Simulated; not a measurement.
A plane-wave DFT run (scalar-relativistic PAW potentials unless the input names others): input and command.

```yaml
crystal:
  lattice:
    - [-2.7279965815, 2.7279965815, 4.6416099562]
    - [2.7279965815, -2.7279965815, 4.6416099562]
    - [2.7279965815, 2.7279965815, -4.6416099562]
  atoms:
    - { symbol: Xx, position: [0.0, 0.0, 0.0] }
    - { symbol: Ge, position: [0.75, 0.25, 0.5] }
    - { symbol: S, position: [0.375, 0.3719349863, 0.4969349863] }
    - { symbol: S, position: [0.6280650137, 0.125, 0.0030650137] }
    - { symbol: S, position: [0.875, 0.8780650137, 0.5030650137] }
    - { symbol: S, position: [0.1219349863, 0.625, 0.9969349863] }
basis:
  ecutwfc: 420
kpoints:
  mp_grid: { grid: [6, 6, 6] }
hamiltonian:
  xc: pbe
  dispersion: d3bj
scf:
  occupations: { method: gaussian, width: 0.02 }
  max_iter: 100
output:
  forces: true
  eigenvalues: true
  stress: true
```

```bash
dft run input.yaml --threads 1 --pin off --max-ram 2560MiB --backend cpu --events-out ev --progress --plain --runs-dir out
```

What is wrong with this input?

The program refuses it, because of an unknown element (crystal.atoms[0].symbol: "Ge" → "Xx"). With the sound run's settings it is accepted.

Abridged log:
```
Error: YAML parse error: error: line 7 column 17: `Xx` is not an element symbol (H … Og, case-exact)
 --> <input>:7:17
  |
5 |     - [2.7279965815, 2.7279965815, -4.6416099562]
6 |   atoms:
7 |     - { symbol: Xx, position: [0.0, 0.0, 0.0] }
  |                 ^ `Xx` is not an element symbol (H … Og, case-exact)
8 |     - { symbol: Ge, position: [0.75, 0.25, 0.5] }
9 |     - { symbol: S, position: [0.375, 0.3719349863, 0.4969349863] }
  |
```